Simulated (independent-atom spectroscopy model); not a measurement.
# Simulated characterisation of BaIn₂

Density 6.179 g/cm³ (from a DFT-relaxed cell); formula mass 367 g/mol; mass fractions Ba 37.4 %, In 62.6 %.

**Electron mean free paths.** Computed with TPP-2M (inelastic) and free-atom Dirac partial waves (elastic, transport); the effective attenuation length for overlayers is L = λ(1 − 0.738 ω) with albedo ω = λ/(λ + λ_tr). The TPP-2M gap parameter is set to 0, which shortens the paths if the solid is an insulator. Both formulas are extrapolated above 2 keV.

TPP-2M valence count per formula unit: 8; free-electron plasmon energy 10.6 eV.

```csv
energy (eV),inelastic λ (nm),elastic (nm),transport (nm),albedo,attenuation length (nm)
100,0.670,0.394,1.22,0.354,0.495
166,0.853,0.480,1.56,0.353,0.630
300,1.22,0.605,2.02,0.376,0.880
500,1.72,0.766,2.88,0.374,1.25
1400,3.73,1.29,8.46,0.306,2.89
3530,7.83,2.14,28.3,0.217,6.58
5000,10.4,2.61,46.2,0.184,9.02
10000,18.7,4.01,129,0.127,16.9
```

**X-ray fluorescence.** Calculated with the Sherman equation for a thick sample under monochromatic light: primary fluorescence only, ideal detector. Only a fixed set of main lines is modelled (Kα, Kβ; from Sc Lℓ, Lη, Lα, Lβ1-4,6,15, Lγ1-3; from Gd Mα and Mβ, which are rough), and Siegbahn partners within 80 eV are merged at their weighted mean. Lines under 1 keV or 0.3 % are left out.

Conditions: 12 keV photons, incidence 45°, take-off 45° from the surface.

```csv
energy (keV),assignment,relative intensity,depth (μm)
2.905,In Lℓ,2.9,1.4
3.112,In Lη,1.1,1.6
3.286,"In Lα1,2",100.0,1.8
3.487,In Lβ1,49.1,2.0
3.559,"In Lβ3,4",20.2,2.1
3.608,In Lβ6,0.90,2.2
3.714,"In Lβ2,15",14.2,2.3
3.922,In Lγ1,3.7,1.3
3.954,Ba Lℓ,2.7,1.1
4.160,"In Lγ2,3",2.2,1.2
4.331,Ba Lη,1.2,1.2
4.465,"Ba Lα1,2",81.3,1.3
4.827,Ba Lβ1,54.7,1.5
4.897,"Ba Lβ3,4",25.3,1.6
4.994,Ba Lβ6,0.90,1.6
5.157,"Ba Lβ2,15",17.6,1.8
5.531,Ba Lγ1,9.6,1.7
5.804,"Ba Lγ2,3",6.1,1.7
```

The depth is the 1/e sampling depth of each line in this geometry.

**X-ray optical constants.** Calculated from Henke scattering factors for independent atoms, n = 1 − δ + iβ; rough below about 100 eV and near edges. The attenuation length counts photoabsorption alone, and no critical angle is given where β exceeds 0.3 δ.

```tsv
hν (eV)	δ	β	attenuation length (μm)	critical angle (°)
95.5	3.002e-02	3.449e-02	0.0300	–
392.4	2.304e-03	8.630e-04	0.291	–
524.9	1.155e-03	1.459e-03	0.129	–
929.7	8.190e-04	6.195e-04	0.171	–
1486.7	4.176e-04	1.526e-04	0.435	–
2730	1.284e-04	2.009e-05	1.80	0.918
2984.3	1.064e-04	1.474e-05	2.24	0.836
5414.7	3.323e-05	7.087e-06	2.57	0.467
15700	4.337e-06	1.704e-07	36.9	0.169
26500	1.476e-06	2.359e-08	158	0.0985
```

The total electron density is 1.56 per Å³.
